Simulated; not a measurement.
Input file:

```yaml
crystal:
  lattice:
    - [4.5033428011, 0.0, 0.0]
    - [-2.2516714006, 3.9000092677, 0.0]
    - [0.0, 0.0, 7.1137826262]
  atoms:
    - { symbol: Bi, position: [0.0, 0.0, 0.00614795] }
    - { symbol: Te, position: [0.33333333, 0.66666667, 0.26093199] }
    - { symbol: Br, position: [0.66666667, 0.33333333, 0.73292006] }
basis:
  ecutwfc: 420
kpoints:
  mp_grid: { grid: [9, 9, 4] }
hamiltonian:
  xc: lda
scf:
  occupations: { method: gaussian, width: 0.02 }
output:
  forces: true
  stress: true
  eigenvalues: true
```

Run as
```bash
dft run input.yaml --threads 1 --pin off --max-ram 1331MiB --backend cpu --events-out ev --progress --plain --runs-dir out
```

Level of theory: DFT LDA, scalar-relativistic, plane waves, PAW.

From the run's log, abridged:

```
Pseudopotentials: kind: paw
Pseudopotential: Bi, paw, valence charge 15, recommended cutoff 420 eV (normal)
Pseudopotential: Te, paw, valence charge 16, recommended cutoff 420 eV (normal)
Pseudopotential: Br, paw, valence charge 7, recommended cutoff 420 eV (normal)
Functional definition: SPW92
Crystal: 3 atoms, lattice volume = 124.940 Å³
Basis set: ecut = 420 eV, 2429 PW (Γ)
Bands: 23, of which v1, the nominal top of the filled ones, is band 19 counted from 1 (18 counted from 0)
Symmetry: 6 space group operations
Space group: P3m1 (ITA 156), of the structure as read, at distance tolerance 5.0e-5 Å
k-points: 43 of 324 (time reversal used)
Initial density: superposition of atomic densities (neutral atoms: chi_scale 0, normalization atom), corrected by the library's trained network
Initial wavefunctions: pseudopotential atomic-orbital guess
Functional: x = slater, c = lda
SCF iter   1: F=—  HF=-21607.796919 eV  |F-HF|=—  |Δ(HF+E_count)|=         —  Δρ=3.87e-3  dr2=2.90e-2  ethr=1.77e-3  ⟨swp⟩=8.0  Hψ=5267  notcnv=0
SCF iter   2: F=—  HF=-21607.790057 eV  |F-HF|=—  |Δ(HF+E_count)|=   6.86e-3  Δρ=2.00e-3  dr2=3.33e-3  ethr=7.64e-5  ⟨swp⟩=3.0  Hψ=1787  notcnv=0
SCF iter   3: F=—  HF=-21607.789627 eV  |F-HF|=—  |Δ(HF+E_count)|=   4.30e-4  Δρ=9.77e-4  dr2=8.31e-4  ethr=8.78e-6  ⟨swp⟩=2.0  Hψ=1350  notcnv=0
SCF iter   4: F=—  HF=-21607.789584 eV  |F-HF|=—  |Δ(HF+E_count)|=   4.35e-5  Δρ=1.09e-4  dr2=2.93e-5  ethr=2.19e-6  ⟨swp⟩=1.5  Hψ=1275  notcnv=0
SCF iter   5: F=—  HF=-21607.789595 eV  |F-HF|=—  |Δ(HF+E_count)|=   1.15e-5  Δρ=2.80e-5  dr2=2.12e-6  ethr=7.70e-8  ⟨swp⟩=2.3  Hψ=1458  notcnv=0
SCF iter   6: F=—  HF=-21607.789596 eV  |F-HF|=—  |Δ(HF+E_count)|=   8.73e-7  Δρ=1.22e-5  dr2=3.48e-7  ethr=5.57e-9  ⟨swp⟩=2.9  Hψ=1803  notcnv=0
SCF iter   7: F=-21607.789596 eV  HF=-21607.789596 eV  |F-HF|=1.22e-8  |Δ(HF+E_count)|=   9.59e-8  Δρ=4.06e-6  dr2=5.11e-8  ethr=2.63e-10  ⟨swp⟩=6.4  Hψ=4833  notcnv=0
SCF 1 converged in 7 iterations: F = -21607.789596 eV  dr2 = 5.11e-8
SCF converged after 7 iterations
Free energy (F): -21607.789596 eV
Harris-Foulkes:  -21607.789596 eV  (|F-HF|=1.22e-8)
Internal energy: -21607.789596 eV  (E = F + TS)
E sigma→0 (E₀):  -21607.789596 eV
Fermi energy:    4.228301 eV
--- Per-component energies (eV) ---
  E_band       = -524.701038
  E_kinetic    = 611.621483
  E_local      = -4006.315451  (includes V_loc(G=0)·N_el)
  E_nonlocal   = 331.699192
  E_hartree    = 1786.171217
  E_xc         = -532.432303
  E_vxc        = -350.202328  (∫ρ·V_xc dr)
  E_paw        = -17023.214901  (= ΣΔE_a)
  E_vpaw       = -683.851789  (= ΣTr[D̂ρ^β])
  E_aug_tail   = -0.000748  (compensation charges beyond the density's cutoff)
  E_ewald      = -2776.198372
  E_core_change = 0.880288  (= ΣΔE_core)
  E_smearing   =  0.000000  (= −TS)
--- Forces (eV/Å), atoms counted from 1 ---
  atom   1  Bi     0.00000000     0.00000000     0.39820333
  atom   2  Te     0.00000000     0.00000000    -1.07038883
  atom   3  Br     0.00000000     0.00000000     0.67226693
--- Stress (GPa, compression-positive) ---
       -5.657775       0.000000       0.000000
        0.000000      -5.657775       0.000000
        0.000000       0.000000      -5.643289
  P = ⅓ Tr σ = -5.6529 GPa (-56.529 kbar)
--- Band table (eV; the first three rows and the last of 43) ---
  k-point 0: bands = ["-31.9489", "-31.9489", "-31.9370", "-31.9370", "-31.9323", "-18.6735", "-18.6735", "-18.6704", "-18.6656", "-18.6656", "-10.0475", "-7.5724", "-4.7145", "2.1034", "2.3556", "2.3556", "3.1261", "3.3416", "3.3416", "5.2308", "5.9385", "5.9385", "9.4972"]
  k-point 1: bands = ["-31.9489", "-31.9489", "-31.9370", "-31.9370", "-31.9323", "-18.6735", "-18.6735", "-18.6704", "-18.6656", "-18.6656", "-10.0411", "-7.6013", "-4.6697", "1.9217", "2.3457", "2.3457", "3.3773", "3.3773", "3.3943", "5.0289", "5.8734", "5.8735", "9.7967"]
  k-point 2: bands = ["-31.9489", "-31.9489", "-31.9370", "-31.9370", "-31.9323", "-18.6735", "-18.6735", "-18.6704", "-18.6656", "-18.6656", "-10.0347", "-7.6296", "-4.6250", "1.7802", "2.3363", "2.3363", "3.4136", "3.4136", "3.6676", "4.7890", "5.8086", "5.8086", "9.9644"]
  k-point 42: bands = ["-31.9485", "-31.9484", "-31.9371", "-31.9371", "-31.9319", "-18.6727", "-18.6704", "-18.6678", "-18.6677", "-18.6649", "-9.7959", "-6.3478", "-5.9403", "0.5633", "0.8510", "0.9699", "2.8181", "3.1202", "3.2812", "5.8767", "6.5381", "6.8675", "10.8115"]
```

The calculation finished and met its thresholds.

Spin–orbit coupling is left out, which can shift energies with elements as heavy as these. The cell holds layers, and where no dispersion correction was added their binding is poorly described.

Time and hardware: the LDA single point behind this (3 atoms in its input) needed 22 s of wall time on one thread (processor not recorded). The program was a development build.
